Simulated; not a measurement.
## Sn2S3 — ¹¹⁹Sn Mössbauer parameters

Cell: a COD entry, ions relaxed with PBE at fixed cell.

Space group Pnma (No. 62); a = 8.8640, b = 3.7470, c = 14.0200 Å.

| site | Wyckoff | site symmetry | x | y | z |
| --- | --- | --- | --- | --- | --- |
| Sn1 | 4c | .m. | 0.1663 | 0.2500 | 0.9478 |
| Sn5 | 4c | .m. | 0.4902 | 0.7500 | 0.8303 |
| S9 | 4c | .m. | 0.2891 | 0.2500 | 0.7857 |
| S13 | 4c | .m. | 0.9806 | 0.7500 | 0.8919 |
| S17 | 4c | .m. | 0.3426 | 0.7500 | 0.0059 |

One atom of each set is listed.

Computed with an electronic-structure code: DFT, PBE, plane waves and PAW, scalar-relativistic, 420 eV cutoff, Γ-centred 4×9×3 k-points, Fermi–Dirac smearing 0.02 eV.

Isomer shifts (against SnO₂) follow from the electron density at the nucleus, δ = α(ρ − ρ₀), with α = 0.099 mm s⁻¹ a₀³ and ρ₀ = 183191.44 a₀⁻³ from a line fitted to 8 measured compounds at this level of theory (rms miss 0.12 mm/s). ΔE_Q = ½eQV_zz(1 + η²/3)^½ with Q = -0.132 b for the 23.9 keV state.

Question: Where do the absorption lines lie?

Answer: Sn1 (4 atoms a cell): δ = 1.14, |ΔE_Q| = 0.25 mm/s, a doublet too narrow to resolve, seen as one line at 1.14 mm/s; Sn5 (4 atoms a cell): δ = 3.52, |ΔE_Q| = 1.10 mm/s, a doublet at 2.97 and 4.07 mm/s.

Without spin–orbit coupling (the program notes it for Sn) the gradients can shift by some per cent, and by up to a factor of two, as the program warns. Shifts outside the range of the fitted compounds (-0.5 to 3.2 mm/s for Sn) are extrapolations.

Time and hardware: the run behind this (20 atoms in its input) took 2.9 min of wall time on 4 threads of Arm Neoverse V1, with a peak memory of 2.2 GiB. The command was `dft run input.yaml --threads 4 --pin off --max-ram 8192MiB --backend cpu --events-out ev --progress --plain --runs-dir out`. The host was shared, so the time is rough. The program was a development build.
